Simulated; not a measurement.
Relaxing Ti2Cd

The calculation used DFT PBE, scalar-relativistic, plane waves, PAW. Cutoff 420 eV, Γ-centred k mesh, Gaussian smearing, no spin polarisation in the final step.

This is the end of a relaxation of cell and atoms.

```xyz
3
Lattice="-1.4316 1.4316 6.7619 1.4316 -1.4316 6.7619 1.4316 1.4316 -6.7619" Properties=species:S:1:pos:R:3 pbc="T T T"
Ti    0.0000    0.0000    4.3615
Ti    0.0000    0.0000    9.1623
Cd    0.0000    0.0000    0.0000
```

The zero of energy is the elements' standard structures at the same level; no fitted shifts are applied.

Q: What space group does it have?

A: I4/mmm (No. 139). Conventional cell: a = 2.863 Å, c = 13.524 Å. Ti has 8 Ti at 2.82–2.86 Å and 4 Cd at 3.14 Å; Cd has 4 Cd at 2.86 Å and 8 Ti at 3.14 Å.

Q: What is its formation energy per atom?

A: -0.08 eV/atom.

Q: Is it a metal?

A: Yes, bands cross the Fermi level on the 22×22×22 mesh.

The final run used a 22×22×22 mesh on its 3-atom cell and 0.10 eV smearing. For metals, differences of a few meV/atom aren't resolved.

Cost: 2 runs of about 11 core-minutes in all, on Arm Neoverse N1 (shared hosts).